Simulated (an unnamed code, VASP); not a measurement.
**EuS: VASP and the unnamed code over several settings**

```
Eu S
1.0
     0.00000    2.91770    2.91770
     2.91770    0.00000    2.91770
     2.91770    2.91770    0.00000
Eu S
1 1
Cartesian
  0.0000 0.0000 0.0000
  2.9177 2.9177 2.9177
```

Change from the starting cell: volume scaled by 0.94.

Single points on this cell with VASP 6.6.1 and the unnamed code. Each row is one pair of runs. Alike in all rows: spin: collinear, ferromagnetic start; k mesh: 8 × 8 × 8; smearing: fermi-dirac, width 0.05 eV; VASP's potentials, cutoff: VASP PAW PBE potentials, release 64 (Eu, S), 520 eV.

| level | unnamed code's potentials, cutoff | gap on the k mesh at the Fermi level (eV), VASP | gap on the k mesh at the Fermi level (eV), the unnamed code | pressure (GPa), VASP | pressure (GPa), the unnamed code | net moment per atom (μB), VASP | net moment per atom (μB), the unnamed code |
| --- | --- | --- | --- | --- | --- | --- | --- |
| PBE | JTH PAW, 780 eV | none | none | 0.1 | -0.2 | 3.48 | 3.47 |
| PBE | unnamed-code PAW, 420 eV | none | none | 0.1 | 0.4 | 3.48 | 3.48 |
| PBE | PseudoDojo 3+ lanthanides with PseudoDojo standard (PBE files), 770 eV | none | none | 0.1 | -8.1 | 3.48 | 0.00 |
| PBEsol | unnamed-code PAW, 420 eV | none | none | -3.3 | -3.0 | 3.47 | 3.48 |

Pressure (GPa): the two programs differ by at most 8.21; net moment per atom (μB): the two programs differ by at most 3.48.

A gap of «none» marks a metal or a gap that the smearing closes.

In some rows the two programs ended in different magnetic states.

Caveats: spin-orbit coupling is left out, which moves the levels of the heavy elements (some rows); a cell with one magnetic atom can't hold antiferromagnetic order, which such compounds often take (some rows); without U or exact exchange the f levels are misplaced, which can close gaps and shift moments and volumes (some rows); the PAW data sets were made with another functional, which shifts forces and pressure a little (VASP); the 4f electrons are frozen in the core as for a trivalent ion, so they carry no moment and show no levels, and Eu and Yb are often divalent (unnamed code); the starting moments weren't kept (unnamed code); the PAW data sets come from PBE, with cores solved anew for the run's functional, which leaves a small shift of forces and pressure (unnamed code).

Wall times: PBE single point in the unnamed code (3 runs), 4.8 to 7.8 s each on 1 to 2 threads; PBEsol single point in the unnamed code, 6.6 s on one thread. They ran on various Arm Neoverse and Intel Xeon processors. The times give a sense of scale, and aren't a controlled comparison. The hosts were shared with other jobs. The unnamed code was a development build.
